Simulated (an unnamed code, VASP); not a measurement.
## B26P26C (V_B-C_P) in two plane-wave programs

Wanted: the spread between two codes on one cell, functional and k mesh. The cell is taken from a series of runs on this material, whose earlier steps may have relaxed, scaled, displaced or heated it; both programs get it as it stands.

Method: plane waves, with VASP 6.6.1 beside it; r2SCAN, in the unnamed code.

**1. Starting point**

The cell holds 53 atoms: 26 B, 26 P and 1 C. Cell: a = 9.623 Å, b = 9.623 Å, c = 9.623 Å, α = 60.0°, β = 60.0°, γ = 60.0°. It derives from BP (BP (F-43m)). Nearest the centre at fractional (0.625, 0.292, 0.625): C53 at 1.38 Å, B23 at 2.27 Å, B21 at 2.28 Å, B15 at 2.29 Å, P45 at 2.42 Å, P39 at 2.43 Å, P37 at 2.43 Å, P44 at 3.29 Å. The cell carries charge −3.

As a file:

```
B P C
1.0
     0.00000    6.80456    6.80456
     6.80456    0.00000    6.80456
     6.80456    6.80456    0.00000
B P C
26 26 1
Direct
  0.99863 0.00120 0.00077
  0.99934 0.00109 0.33488
  0.00029 0.00502 0.66489
  0.99971 0.33306 0.00182
  0.00033 0.33110 0.33877
  0.00045 0.33241 0.66621
  0.99939 0.66774 0.00150
  0.99862 0.66697 0.33501
  0.99968 0.66804 0.66684
  0.33273 0.00108 0.00150
  0.33260 0.00095 0.33473
  0.33214 0.00049 0.66649
  0.33670 0.33112 0.00241
  0.33215 0.33269 0.33430
  0.36152 0.32096 0.65476
  0.33284 0.66698 0.00078
  0.33271 0.66771 0.33489
  0.33667 0.66866 0.66489
  0.66276 0.00504 0.00244
  0.66435 0.00051 0.33430
  0.65259 0.02988 0.65476
  0.66406 0.33241 0.00268
  0.65265 0.32101 0.36361
  0.66470 0.66803 0.00184
  0.66276 0.66867 0.33879
  0.66405 0.66882 0.66621
  0.24733 0.25187 0.24942
  0.24991 0.25084 0.58465
  0.25536 0.25071 0.91320
  0.24932 0.58341 0.25147
  0.25536 0.57938 0.58452
  0.25076 0.58256 0.91634
  0.24911 0.91747 0.25127
  0.24727 0.91566 0.58567
  0.24932 0.91768 0.91721
  0.58249 0.25085 0.25212
  0.58496 0.25330 0.91055
  0.58235 0.57941 0.25751
  0.58491 0.57680 0.58701
  0.58361 0.58322 0.91702
  0.58352 0.91568 0.24944
  0.58250 0.91828 0.58465
  0.58237 0.92370 0.91321
  0.91104 0.25072 0.25750
  0.90841 0.25326 0.58701
  0.91486 0.25197 0.91702
  0.91421 0.58256 0.25288
  0.91484 0.58321 0.58578
  0.91564 0.58401 0.91780
  0.91507 0.91767 0.25147
  0.91100 0.92374 0.58452
  0.91420 0.91912 0.91633
  0.56510 0.23344 0.56713
```

**2. The unnamed code: single point, r2SCAN**

The unnamed code runs on its PAW soft_1 files.

With cell and atoms fixed, the geometry can't cause a difference; cores, projectors, grids and the points listed under the comparison can.

Contents of input.yaml:

```yaml
crystal:
  checkpoint: "../qm3_M1.relax.run"
  host: checkpoint
total_charge: -3
basis:
  ecutwfc: 500
  xc_grid: 2
hamiltonian:
  xc: r2scan
  pseudopotentials: { kind: paw, paw: { folder: soft_1 } }
kpoints:
  mp_grid: { grid: [2, 2, 2], shift: [0.5, 0.5, 0.5] }
magnetization:
  spin_polarized: true
  initial_magnetization: 1
  spin_locking: { lock_magnetization: hard }
scf:
  occupations: { method: fermi_dirac, width: 0.01 }
  max_iter: 80
output:
  forces: true
  eigenvalues: true
  charged_corrections:
    epsilon: 9.31
    static_epsilon: 9.42
    defect_position: [0.625, 0.291667, 0.625]
  eigenstates: { localisation: true }
  populations: true
  efg: {}
checkpoint:
  read: "../qm3_M1.relax.run"
  write: "../qm3_M1.point.run"
  compress: false
  write_wavefunctions: false
  write_every: 100000
```

Launch:

```console
$ dft run input.yaml --threads 4 --pin off --max-ram 7536MiB --backend cpu --events-out ev --progress --plain --runs-dir out
```

Numbers of over 12 decimals in the logs are rounded to 6 here.

The program printed:

```text
Warning: This run holds its total moment fixed (magnetization.spin_locking.lock_magnetization: hard) and mixes its density by anderson or broyden (scf.mixing.algorithm, typed or taken by auto). Slabs with a fixed moment have converged under broyden above another state at the same moment, at the default mixing steps and at smaller ones, and under scf.lower_state_search: standard, light or off a state that such a mixer [...]
crystal.checkpoint: the structure is that of <dir>, a `relax` run, at its step 6: its result, under r2scan at a charge of -3 e; 53 atoms read, 0 with a starting moment; crystal.structure_sha256 for this input is
Engine: dft, aarch64-unknown-linux-gnu
Pseudopotentials: kind: paw
Pseudopotential: B, paw, valence charge 3, recommended cutoff 500 eV (meta_gga), soft_1/B.paw
Pseudopotential: P, paw, valence charge 5, recommended cutoff 500 eV (meta_gga), soft_1/P.paw
Pseudopotential: C, paw, valence charge 4, recommended cutoff 500 eV (meta_gga), soft_1/C.paw
Functional definition: r2SCAN
  parameter k0 = 0.174
  parameter k1 = 0.065
  parameter a1 = 4.9479
  exchange = r2scan_x(k0 = k0, k1 = k1, a1 = a1)
  correlation = r2scan_c
Crystal: 53 atoms, lattice volume = 630.129 Å³
Basis set: ecut = 500 eV, 16049 PW (Γ), exchange–correlation on 144×144×144 points (8 copies of the dense FFT grid, shifted against one another)
Bands: 161, of which v1, the nominal top of the filled ones, is band 108 counted from 1 (107 counted from 0)
Symmetry: 1 space group operations
Space group: P1 (ITA 1), of the structure as read, at distance tolerance 8.6e-5 Å
Magnetic group: BNS 1.1 (UNI 1), of the structure as read, at distance tolerance 8.6e-5 Å
k-points: 4 of 8 (time reversal used)
Non-local potential: B, projectors of the file, l = 0: 2, l = 1: 2, l = 2: 1
Non-local potential: P, projectors of the file, l = 0: 2, l = 1: 2, l = 2: 1
Non-local potential: C, projectors of the file, l = 0: 2, l = 1: 2, l = 2: 1
PAW form: soft (Blöchl's): semilocal exchange-correlation on the pseudo side does not see the compensation charge
PAW frozen core: B, regenerated for the run's functional (the file was generated under x = pbe(κ = 0.804, μ = 0.219515), c = pbe(β = 0.066725))
PAW frozen core: P, regenerated for the run's functional (the file was generated under x = pbe(κ = 0.804, μ = 0.219515), c = pbe(β = 0.066725))
PAW frozen core: C, regenerated for the run's functional (the file was generated under x = pbe(κ = 0.804, μ = 0.219515), c = pbe(β = 0.066725))
PAW one-centre angular grid: B, 302 points (default); XC on 223 of its mesh's 2233 points in the sphere
PAW one-centre angular grid: P, 302 points (default); XC on 160 Gauss nodes
PAW one-centre angular grid: C, 302 points (default); XC on 219 of its mesh's 2255 points in the sphere
Initial density: read from a saved state, or passed on in memory by an earlier SCF of this step, an earlier step, the calling program or the single point that the run made first
Stability of the state it starts from, as read at its close in the collinear treatment: not read, because the mixer in use, unlike msr1, does not test its closes by its own steps (another_mixer); its run was given moments
Starting moments: Σ|m| = 1 μB on 53 of 53 sites; this step starts from the density that it was given
Initial wavefunctions: those read from a saved state, or passed on in memory by an earlier step or the calling program
Functional: x = r2scan, c = r2scan; τ floored in thin density (d = 2e-4 eV/Å³)
iter 1 solved again at ethr=9.77e-12 eV; its pass at ethr=3.10e-3 eV (dr2=2.10e-8 eV) is discarded
SCF iter   1: F=—  HF=-24052.034615 eV  |F-HF|=—  |Δ(HF+E_count)|=         —  Δρ=8.34e-7 (↑8.34e-7 ↓8.20e-7)  dr2=2.10e-8  dr2_τ=7.43e-11  dr2_m=7.37e-11  M=1.000 μB ∫|m|=1.245 μB  β_m=1.20  ethr=9.77e-12  ⟨swp⟩=1.8  Hψ=3614  notcnv=0
preconditioner: auto → Resta (q_TF=auto, 2.281 Å⁻¹)  ε∞=4.7  [insulator: Δε(μ)=0.188 eV  Ē_g=11.275 eV  σ=0.010 eV  W_gap=1.00  n_scr=136 (ndim 8)  ℏωp=21.7 eV  f_vac=0.000  D(μ)=0.01/eV (n_scr^D=0)  ε∞_Penn≈4.7]
spin=Collinear: Resta preconditioning applied to the charge; magnetization (m = ρ↑ − ρ↓) channel mixes plain (no charge-response kernel on spin).
SCF iter   2: F=-24052.034615 eV  HF=-24052.034615 eV  |F-HF|=3.12e-9  |Δ(HF+E_count)|=   3.16e-9  Δρ=6.53e-7 (↑6.50e-7 ↓6.53e-7)  dr2=1.30e-8  dr2_τ=4.01e-11  dr2_m=2.63e-12  M=1.000 μB ∫|m|=1.245 μB  ethr=9.75e-12  ⟨swp⟩=2.8  Hψ=2194  notcnv=0
[...]
atom  53  P  V_zz =    +1.117632   η = 0.8327   by run symmetry: allowed
            electrostatic potential = -1494.651808 V   contact ρ = 16084.542513 e/Å³   contact ρ_s (e/Å³): all electrons +0.047028, valence +0.045387
--- Charged-cell corrections in eV (Makov–Payne, q = -3.000 e, ε = 9.310 of the electrons, 9.420 with the ions) ---
  F (periodic)     = -24052.034615  (uncorrected; the corrections below are reported, never added to it)
  E_corr1          = +2.344829  (monopole, q²α_M/2εL)
  F Makov-Payne    = n/a  (the rows are of the electrons' constant alone; dft place-levels tells what screens the charge)
  no potential alignment in this run, which stands beside a crystal: run the host's input off dft write-host-input, and read the two finished runs by dft place-levels (neither reads a slab, a wire or a sheet, whose cell leaves a vacuum)
--- Band table (eV; the first three rows and the last of 8) ---
  k-point 0 ↑: bands = [... 104 lower, 8.3104, 9.0223, 10.0027, 10.0028, 10.7333, 10.7335, 10.7680, 11.0299, ... 49 higher]
  k-point 1 ↑: bands = [... 104 lower, 8.1104, 8.6107, 9.4603, 9.7821, 10.6601, 11.4583, 11.5442, 11.5746, ... 49 higher]
  k-point 2 ↑: bands = [... 104 lower, 8.1104, 8.6107, 9.4602, 9.7822, 10.6603, 11.4581, 11.5441, 11.5746, ... 49 higher]
  k-point 3 ↓: bands = [... 104 lower, 8.1193, 8.8032, 9.8155, 10.4892, 10.9212, 11.4715, 11.5605, 11.5819, ... 49 higher]
--- Löwdin populations: 53 sites ---
  site symbol       q [e]    m [muB]
     0      B      3.6581    -0.0002
     1      P      4.3251     0.0083
     2      B      3.6627    -0.0017
     3      P      4.3505     0.0444
     4      B      3.6656     0.0002
     5      P      4.3923     0.0173
     6      B      3.6543    -0.0014
     7      P      4.3480     0.0037
     8      B      3.6655     0.0002
     9      P      4.3924     0.0173
    10      B      3.6570     0.0245
    11      P      4.3471     0.0013
    12      B      3.6666     0.0006
    13      P      4.3364     0.0051
    14      B      3.6581    -0.0002
    15      P      4.3251     0.0083
    16      B      3.6542    -0.0014
    17      P      4.3480     0.0037
    18      B      3.6627    -0.0017
    19      P      4.3502     0.0443
    20      B      3.6570    -0.0001
    21      C      4.2680     0.7078
    22      B      3.6614    -0.0039
    23      P      4.7516     0.0214
[...]
45      P      4.3395    -0.0017
    46      P      4.3465     0.0023
    47      B      3.6543    -0.0014
    48      P      4.3480     0.0037
    49      B      3.6655     0.0002
    50      P      4.3923     0.0173
    51      B      3.6570     0.0245
    52      P      4.3471     0.0013
  spilling = 0.008606 (of n_electrons = 215.000000)
```

Elapsed: 46 s, on 4 threads of Arm Neoverse V2, shared host; peak memory 3 GiB.

**3. VASP: single point, r2SCAN**

The same cell, functional, mesh and smearing now go to VASP, with its own data sets.

Lines of VASP's logs that name or quote its potential files are left out.

Contents of INCAR:

```
SYSTEM = B26P26C
PREC = Accurate
ENCUT = 580
EDIFF = 1E-06
NELM = 200
ISMEAR = -1
SIGMA = 0.01
LREAL = Auto
ALGO = Normal
METAGGA = R2SCAN
LASPH = .TRUE.
NELECT = 215
NBANDS = 144
ISPIN = 2
MAGMOM = -0 -0 0 -0 0 0.01 0 -0 -0 -0 0 -0 0 -0 -0.01 -0 -0 0 0 -0 -0.01 0.01 -0.01 -0 0 0.01 0 0.02 0.01 0 0.01 0 0 0 0 0.02 0.01 0.01 0.01 -0 0 0.02 0.01 0.01 0.01 -0 0 -0 0 0 0.01 0 0.31
LORBIT = 11
LWAVE = .FALSE.
LCHARG = .FALSE.
ISIF = 2
ISYM = 0
NUPDOWN = 1
GGA_COMPAT = .FALSE.
LMIXTAU = .TRUE.
KPAR = 4
```

Contents of POSCAR:

```
B26P26C
1.0
    0.0000000000      6.8045562257      6.8045562257
    6.8045562257      0.0000000000      6.8045562257
    6.8045562257      6.8045562257      0.0000000000
B P C
26 26 1
Direct
    0.9986250422      0.0012034419      0.0007738392
    0.9993394423      0.0010856779      0.3348824856
    0.0002891616      0.0050233084      0.6648913569
    0.9997057150      0.3330571581      0.0018181125
    0.0003297694      0.3311035680      0.3387706948
    0.0004459602      0.3324105627      0.6662100702
    0.9993850384      0.6677391793      0.0015040909
    0.9986203513      0.6669749290      0.3350057507
    0.9996824476      0.6680447785      0.6668355134
    0.3327273090      0.0010843108      0.0014996470
    0.3326025817      0.0009484046      0.3347331092
    0.3321391625      0.0004911684      0.6664884926
    0.3366965453      0.3311172300      0.0024149252
    0.3321472665      0.3326908120      0.3342959975
    0.3615183407      0.3209574280      0.6547580724
    0.3328391570      0.6669841536      0.0007808078
    0.3327076717      0.6677068385      0.3348895282
    0.3366650221      0.6686603440      0.6648866769
    0.6627589790      0.0050394925      0.0024390974
    0.6643468391      0.0005068832      0.3342973356
    0.6525949925      0.0298820513      0.6547571924
    0.6640637125      0.3324112094      0.0026761314
    0.6526461907      0.3210057581      0.3636074372
    0.6647016029      0.6680316299      0.0018434257
    0.6627587932      0.6686688039      0.3387863247
    0.6640518352      0.6688208037      0.6662087886
    0.2473349936      0.2518706255      0.2494208343
    0.2499090799      0.2508445841      0.5846509175
    0.2553621486      0.2507091193      0.9131970897
    0.2493213475      0.5834110799      0.2514742919
    0.2553635096      0.5793752846      0.5845166038
    0.2507574731      0.5825587788      0.9163375048
    0.2491144257      0.9174693160      0.2512688245
    0.2472730272      0.9156640700      0.5856683469
    0.2493232755      0.9176775674      0.9172067041
    0.5824906699      0.2508506881      0.2521233209
    0.5849628794      0.2533036617      0.9105504152
    0.5823470462      0.5794116073      0.2575093857
    0.5849148202      0.5767956572      0.5870130493
    0.5836102463      0.5832201753      0.9170226395
    0.5835242773      0.9156757363      0.2494395477
    0.5824962638      0.9182761311      0.5846506972
    0.5823651078      0.9237032214      0.9132061176
    0.9110411562      0.2507211635      0.2575002649
    0.9084090304      0.2532617369      0.5870058242
    0.9148571632      0.2519733668      0.9170221107
    0.9142067715      0.5825599914      0.2528778881
    0.9148444549      0.5832092125      0.5857764490
    0.9156353285      0.5840081965      0.9177967468
    0.9150667320      0.9176715884      0.2514744013
    0.9110013265      0.9237439532      0.5845162190
    0.9141983783      0.9191161330      0.9163308812
    0.5651037805      0.2334401477      0.5671256670
```

Contents of KPOINTS:

```
Points of the shifted mesh
8
Reciprocal
 0.2500000000  0.2500000000  0.2500000000 1
 0.2500000000  0.2500000000  0.7500000000 1
 0.2500000000  0.7500000000  0.2500000000 1
 0.2500000000  0.7500000000  0.7500000000 1
 0.7500000000  0.2500000000  0.2500000000 1
 0.7500000000  0.2500000000  0.7500000000 1
 0.7500000000  0.7500000000  0.2500000000 1
 0.7500000000  0.7500000000  0.7500000000 1
```

Potentials, in the order of the species: B, P and C (PBE family, release 64).

Launch:

```console
$ mpirun -np 8 vasp_std
```

The program printed:

```text
[banner, memory and clock lines left out]
running    8 mpi-ranks, on    1 nodes
[...]
|                                                                             |
|           W    W    AA    RRRRR   N    N  II  N    N   GGGG   !!!           |
|           W    W   A  A   R    R  NN   N  II  NN   N  G    G  !!!           |
|           W    W  A    A  R    R  N N  N  II  N N  N  G       !!!           |
|           W WW W  AAAAAA  RRRRR   N  N N  II  N  N N  G  GGG   !            |
|           WW  WW  A    A  R   R   N   NN  II  N   NN  G    G                |
|           W    W  A    A  R    R  N    N  II  N    N   GGGG   !!!           |
|                                                                             |
|     For optimal performance we recommend to set                             |
|       NCORE = 2 up to number-of-cores-per-socket                            |
|     NCORE specifies how many cores store one orbital (NPAR=cpu/NCORE).      |
|     This setting can greatly improve the performance of VASP for DFT.       |
[...]
DAV:   5    -0.484655879662E+03   -0.52454E-01   -0.52324E-01  5712   0.149E+00BRMIX: very serious problems
 the old and the new charge density differ
 old charge density:   212.00000 new  215.00000
BRMIX: very serious problems
 the old and the new charge density differ
 old charge density:   212.00000 new  215.00000
BRMIX: very serious problems
 the old and the new charge density differ
 old charge density:   212.00000 new  215.00000
BRMIX: very serious problems
 the old and the new charge density differ
 old charge density:   212.00000 new  215.00000
    0.402E+01
DAV:   6    -0.452265173213E+03    0.32391E+02   -0.39349E+01  5840   0.148E+01    0.255E+01
DAV:   7    -0.429706496890E+03    0.22559E+02   -0.12277E+01  5528   0.823E+00    0.930E+00
DAV:   8    -0.431845988039E+03   -0.21395E+01   -0.69335E+00  5336   0.639E+00    0.365E+00
DAV:   9    -0.431688405523E+03    0.15758E+00   -0.90771E-01  5232   0.290E+00    0.263E+00
[...]
DAV:  18    -0.431893115152E+03   -0.40558E-05   -0.66608E-06  5072   0.833E-03    0.837E-03
DAV:  19    -0.431893118870E+03   -0.37184E-05   -0.27719E-06  3856   0.559E-03    0.438E-03
DAV:  20    -0.431893118980E+03   -0.10956E-06   -0.32464E-07  2928   0.179E-03
   1 F= -.43189312E+03 E0= -.43189312E+03  d E =-.100044E-05  mag=     1.0000
```

Parts of OUTCAR (step 3):

```text
  FREE ENERGIE OF THE ION-ELECTRON SYSTEM (eV)
  ---------------------------------------------------
  free  energy   TOTEN  =      -431.8931189795 eV

  energy  without entropy=     -431.8931179791  energy(sigma->0) =     -431.89311848

 magnetization (x)
# of ion       s       p       d       tot
------------------------------------------
    1        0.000  -0.000   0.000  -0.000
    2       -0.000  -0.001   0.000  -0.002
    3        0.000   0.000   0.000   0.000
    4       -0.000  -0.001   0.000  -0.001
    5        0.000   0.000   0.000   0.000
    6        0.003   0.013   0.000   0.017
    7        0.000   0.000   0.000   0.000
    8        0.000  -0.000   0.000  -0.000
    9       -0.000  -0.001   0.000  -0.001
   10       -0.000  -0.001   0.000  -0.002
   11        0.000  -0.000   0.000   0.000
   12       -0.001  -0.002   0.000  -0.002
   13        0.000   0.000   0.000   0.000
[...]
--------------------------------------------------
tot          0.060   0.464   0.000   0.524

[... 1 further part left out ...]
```

The run ends at a pressure of 6.31 GPa, with forces up to 0.080 eV/Å.

**4. Side by side**

Known differences besides the potentials themselves: VASP starts from the moments at which the unnamed code ended; VASP keeps PBE cores, the unnamed code makes them for the functional; the cutoff is 500 eV in the unnamed code and 580 eV in VASP (PREC = Accurate, projectors in real space); site moments are counted in spheres of each program's own size. Total energies have different zeros and are not compared.

Compared:

```
                             quantity  unnamed  VASP  difference
total moment, fixed by the input (μB)    1.00  1.00        0.00
                   moment on C53 (μB)    0.31  0.36       -0.05
```

The largest component of a force difference here is 42 meV/Å. The cell carries a charge of -3 e against a uniform background, so its pressure also hangs on how the neutralising background is counted, and in a defect's cell a gap may be the spacing between its levels.

**5. What came out**

| Property | Result |
| --- | --- |
| difference in moment on C53 (single point, r2SCAN) | -0.048 μB |
| r.m.s. force difference (single point, r2SCAN) | 11 meV/Å |

In words: The r.m.s. force difference is 11 meV/Å (single point, r2SCAN), within the 12 meV/Å picked in this series as the mark of a large difference. Such differences can come from data sets, numerical settings and the points named under the comparisons, not from the functional's error against experiment.

[Lines on the potential files, build, host, timing and source positions are cut from VASP's logs without a mark.]

[Logs are printed without paths, hosts, clocks, repeated set-up lines and the standing remarks that a program may print on its own settings, such as how far it seeks lower states.]

[Hosts, paths, dates, database ids (printed as entryN), source tags and the programs' standing remarks are cut or masked in the printed files.]

[VASP runs that did not converge can be left out without a line of their own.]
